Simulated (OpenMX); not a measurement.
YSe:

```
Y Se
1.0
     0.00000    2.85150    2.85150
     2.85150    0.00000    2.85150
     2.85150    2.85150    0.00000
Y Se
1 1
Cartesian
  2.8515 2.8515 2.8515
  0.0000 0.0000 0.0000
```

* Program: OpenMX 3.8.5
* Task: single point
* Functional: PBE
* Potentials or basis: OpenMX 2013 PBE set, Y8.0-s3p2d2, Se7.0-s3p2d2, grid cutoff 400 Ry
* k mesh: 9 × 9 × 9
* Occupations: fermi-dirac, width 0.05 eV
* Spin: no spin polarisation

On this cell: pressure 4.1 GPa; largest force zero by symmetry; band gap on the k mesh none (metal or under the smearing width).

The same run follows on a disturbed copy (atoms moved at random, drawn with an rms of 0.05 Å):

```xyz
2
Lattice="0.0000 2.8515 2.8515 2.8515 0.0000 2.8515 2.8515 2.8515 0.0000" Properties=species:S:1:pos:R:3 pbc="T T T"
Y     2.8639    2.8707    2.8731
Se    0.0629    0.0015    0.0346
```

Task: What changes?

Result: The energy (extrapolated to zero smearing) moves by +5.4 meV/atom; pressure 4.1 GPa; largest force 0.392 eV/Å; band gap on the k mesh none (metal or under the smearing width).

Forces in eV/Å, atoms in the order of the input:
```
Y    0.358 -0.126  0.092
Se  -0.360  0.126 -0.091
```

Caveats: the basis of atomic orbitals isn't converged, which shifts pressures, moduli and gaps.

Run times: two timed runs behind this (PBE single point; inputs of 2 atoms) took 96 s of wall time each, on one thread of Arm Neoverse V1. Launch command: `openmx YSe.dat -nt 1 > YSe.std`. The hosts were shared with other jobs, which can slow a run.
